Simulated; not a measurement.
SnS:

```
Sn S
1.0
     0.00000    2.90000    2.90000
     2.90000    0.00000    2.90000
     2.90000    2.90000    0.00000
Sn S
1 1
Direct
  0.50000 0.50000 0.50000
  0.00000 0.00000 0.00000
```

Measurements of this composition are mostly on another form, of space group No. 62.

Base run:

- Program: an electronic-structure code
- Functional: r2SCAN
- Potentials or basis: built-in PAW
- Cutoff: 500 eV (not typed: the program's choice for these potentials)
- k mesh: 8 × 8 × 8
- Occupations: fermi-dirac, width 0.05 eV
- Spin: no spin polarisation

Its results: pressure 0.2 GPa.

After a change of settings the same cell gave: pressure 2.6 GPa. Which change was it?
A. functional from r2SCAN to BLYP; cutoff from 500 eV (not typed: the program's choice for these potentials) to 420 eV (not typed: the program's choice for these potentials)
B. functional from r2SCAN to PBEsol; cutoff from 500 eV (not typed: the program's choice for these potentials) to 420 eV (not typed: the program's choice for these potentials)
C. functional from r2SCAN to revPBE; cutoff from 500 eV (not typed: the program's choice for these potentials) to 420 eV (not typed: the program's choice for these potentials)

C.

Caveats: the PAW data sets come from PBE, with cores solved anew for the run's functional, which leaves a small shift of forces and pressure.

Runs at the PBE level aren't shown here.

Run times: 6 timed runs behind this (inputs of 2 atoms) took 2.1 to 81 s of wall time each (median 2.3 s), on 2 threads of Arm Neoverse V1. Of these: revPBE band structure, 2.1 s; BLYP band structure, 2.2 s; PBEsol band structure, 2.3 s; r2SCAN band structure, 6.7 s. Each time covers all that its run computed. The hosts were shared, so the times are rough. The program was a development build.
